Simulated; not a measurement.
How the vibrations of Ta change with volume

Theory: DFT LDA, scalar-relativistic, plane waves, PAW. Cutoff 420 eV, 20×20×20 k-points (Γ-centred), Fermi-Dirac smearing of 0.15 eV. No spin polarisation. Phonons by linear response, acoustic sum rule imposed.

Relaxed structure:
```xyz
1
Lattice="-1.6278 1.6278 1.6278 1.6278 -1.6278 1.6278 1.6278 1.6278 -1.6278" Properties=species:S:1:pos:R:3 pbc="T T T"
Ta    0.0000    0.0000    0.0000
```

In a metal, frequencies depend on the k mesh and the smearing, soft modes most. Some empty bands missed the eigensolver's threshold. Spin–orbit coupling is left out, which matters for heavy elements.

Cells at 0.98 and 1.02 times the equilibrium volume were relaxed in shape and atoms as far as symmetry leaves them free; γ = −d ln ν / d ln V, modes matched by rank. Linear response on a 2×2×2 q mesh; q in fractions of the reciprocal vectors.

Question: Give the frequencies (cm⁻¹) at the three volumes and the mode Grüneisen parameters.

Answer:
```csv
q,0.98 V,V,1.02 V,γ,degeneracy
0.00 0.00 -0.50,99,96,93,1.39,1
0.00 0.00 -0.50,147,144,142,0.91,1
0.00 0.00 -0.50,161,152,143,2.88,1
-0.50 -0.50 -0.50,179,172,166,1.83,3
```

Question: What pressures hold the two strained cells, and what bulk modulus follows?

Answer: 4.54 GPa at 0.98 V and -4.14 GPa at 1.02 V, so B = −dP/d ln V ≈ 217 GPa.

Cost: 6 runs of about 3 core-minutes in all, on Intel Xeon Platinum 8488C (Sapphire Rapids) (shared hosts).